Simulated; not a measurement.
## Where the states of NbGa3 lie

```cif
data_structure
_symmetry_space_group_name_H-M 'I4/mmm'
_symmetry_Int_Tables_number 139
_cell_length_a 3.7930
_cell_length_b 3.7930
_cell_length_c 8.7049
_cell_angle_alpha 90.000
_cell_angle_beta 90.000
_cell_angle_gamma 90.000
_cell_volume 125.24
loop_
_atom_site_label
_atom_site_type_symbol
_atom_site_symmetry_multiplicity
_atom_site_Wyckoff_symbol
_atom_site_fract_x
_atom_site_fract_y
_atom_site_fract_z
_atom_site_occupancy
Nb1 Nb 2 a 0.00000 0.00000 0.00000 1
Ga1 Ga 2 b 0.50000 0.50000 0.00000 1
Ga2 Ga 4 d 0.00000 0.50000 0.25000 1
```

The runs use the primitive cell with vectors (-1.897, 1.897, 4.352), (1.897, -1.897, 4.352), (1.897, 1.897, -4.352) Å, to which the k mesh refers.

The cell comes from COD entry 8107412, which wasn't checked; take it as a given geometry.

Level of theory: DFT, LDA, all-electron LAPW, scalar-relativistic.

Settings: a Γ-centred 14×14×14 k mesh, Fermi–Dirac smearing of 0.05 eV, basis error target 0.5 meV/atom, no spin polarisation.

(1) Which of the resolved shells contributes most within 0.3 eV of the Fermi level?

(2) Where is the centre of the filled Nb 4d states between -14 eV and the top of the filled states?

(3) Tabulate the density of states.

## Answers

(1) Nb 4d, with 78 % of all states there; Ga 4p follows with 16 %.

(2) -2.72 eV from the Fermi level.

(3) States per eV and cell, averaged over 0.6 eV, from -5.8 to 3.6 eV, with energies (bin centres) from the Fermi level; empty bins are left out. The partial columns, the largest 5 alone, are projections on Löwdin-orthogonalised atomic shells (those that the program's projection atoms carry: the occupied ones and, for some elements, an empty d or f shell; other empty shells have no column), summed over atoms of an element. Weights on diffuse s and p shells depend on that basis and aren't pure angular character.
```json
{"E (eV)": "-5.6", "total": "1.19", "Nb 4d": "0.25", "Ga 4p": "0.40", "Ga 4s": "0.49", "Nb 5s": "0.03", "Ga 3d": "0.01"}
{"E (eV)": "-5.0", "total": "0.94", "Nb 4d": "0.22", "Ga 4p": "0.31", "Ga 4s": "0.37", "Nb 5s": "0.02", "Ga 3d": "0.01"}
{"E (eV)": "-4.4", "total": "0.92", "Nb 4d": "0.21", "Ga 4p": "0.44", "Ga 4s": "0.24", "Nb 5s": "0.02", "Ga 3d": "0.01"}
{"E (eV)": "-3.8", "total": "1.64", "Nb 4d": "0.46", "Ga 4p": "0.89", "Ga 4s": "0.21", "Nb 5s": "0.04", "Ga 3d": "0.01"}
{"E (eV)": "-3.2", "total": "1.56", "Nb 4d": "0.49", "Ga 4p": "0.85", "Ga 4s": "0.16", "Nb 5s": "0.02", "Ga 3d": "0.01"}
{"E (eV)": "-2.6", "total": "2.96", "Nb 4d": "1.20", "Ga 4p": "1.50", "Ga 4s": "0.18", "Nb 5s": "0.02", "Ga 3d": "0.02"}
{"E (eV)": "-2.0", "total": "2.79", "Nb 4d": "1.35", "Ga 4p": "1.25", "Ga 4s": "0.13", "Nb 5s": "0.01", "Ga 3d": "0.02"}
{"E (eV)": "-1.4", "total": "2.31", "Nb 4d": "1.34", "Ga 4p": "0.85", "Ga 4s": "0.07", "Nb 5s": "0.01", "Ga 3d": "0.02"}
{"E (eV)": "-0.8", "total": "1.18", "Nb 4d": "0.82", "Ga 4p": "0.31", "Ga 4s": "0.03", "Nb 5s": "0.00", "Ga 3d": "0.01"}
{"E (eV)": "-0.2", "total": "0.75", "Nb 4d": "0.60", "Ga 4p": "0.12", "Ga 4s": "0.02", "Nb 5s": "0.00", "Ga 3d": "0.01"}
{"E (eV)": "0.4", "total": "1.37", "Nb 4d": "0.76", "Ga 4p": "0.38", "Ga 4s": "0.19", "Nb 5s": "0.01", "Ga 3d": "0.01"}
{"E (eV)": "1.0", "total": "3.12", "Nb 4d": "1.83", "Ga 4p": "0.76", "Ga 4s": "0.40", "Nb 5s": "0.06", "Ga 3d": "0.01"}
{"E (eV)": "1.6", "total": "2.82", "Nb 4d": "1.38", "Ga 4p": "0.85", "Ga 4s": "0.47", "Nb 5s": "0.04", "Ga 3d": "0.01"}
{"E (eV)": "2.2", "total": "2.50", "Nb 4d": "0.96", "Ga 4p": "0.75", "Ga 4s": "0.64", "Nb 5s": "0.07", "Ga 3d": "0.01"}
{"E (eV)": "2.8", "total": "2.28", "Nb 4d": "0.84", "Ga 4p": "0.71", "Ga 4s": "0.53", "Nb 5s": "0.10", "Ga 3d": "0.01"}
{"E (eV)": "3.4", "total": "1.88", "Nb 4d": "0.53", "Ga 4p": "0.72", "Ga 4s": "0.43", "Nb 5s": "0.09", "Ga 3d": "0.00"}
```

The run behind this (4 atoms in its input) took 7.6 min of wall time on one thread of Arm Neoverse V1, with a peak memory of 2.1 GiB. Command: `dft run input.yaml --threads 1 --pin off --max-ram 4096MiB --backend cpu --events-out ev --progress --plain --runs-dir out`. The host was shared with other jobs. The program was a development build.
